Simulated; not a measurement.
The system is AlP.

```
P Al
1.0
     0.00000    2.72550    2.72550
     2.72550    0.00000    2.72550
     2.72550    2.72550    0.00000
P Al
1 1
Direct
  0.75000 0.75000 0.75000
  0.00000 0.00000 0.00000
```

```yaml
Program: an electronic-structure code
Task: single point
Functional: PBE
Potentials_or_basis: built-in PAW
Cutoff: "420 eV (not typed: the program's choice for these potentials)"
k_mesh: 8 × 8 × 8
Occupations: fermi-dirac, width 0.05 eV
Spin: no spin polarisation
```

On this cell: pressure 2.7 GPa; largest force zero by symmetry; band gap on the k mesh 1.57 eV, indirect (least direct gap 3.35 eV).

The same run follows on a disturbed copy (atoms moved at random, drawn with an rms of 0.05 Å):

```xyz
2
Lattice="0.0000 2.7255 2.7255 2.7255 0.0000 2.7255 2.7255 2.7255 0.0000" Properties=species:S:1:pos:R:3 pbc="T T T"
P     4.0325    4.0841    4.1323
Al   -0.0280    0.0065   -0.0133
```

Task: What does the disturbed cell give?

Result: The energy moves by +11.1 meV/atom; pressure 2.9 GPa; largest force 0.699 eV/Å; band gap on the k mesh 1.40 eV, indirect (least direct gap 3.18 eV).

Forces on the atoms (eV/Å):
```
P    0.310  0.162 -0.606
Al  -0.310 -0.162  0.606
```

Stress tensor (GPa, compression positive):
```
 2.93  2.06 -0.51
 2.06  2.97 -1.04
-0.51 -1.04  2.79
```

A k mesh can miss the band edges.

Timing: of two timed runs behind this (PBE single point; inputs of 2 atoms), the shorter took 1.1 s of wall time and the longer 7.2 s, on one thread of Intel Xeon at 2.3 GHz. Launch command: `dft run input.yaml --threads 1 --pin off --max-ram 3584MiB --backend cpu --events-out ev --progress --plain --runs-dir out`. The hosts were shared with other jobs. The program was a development build.
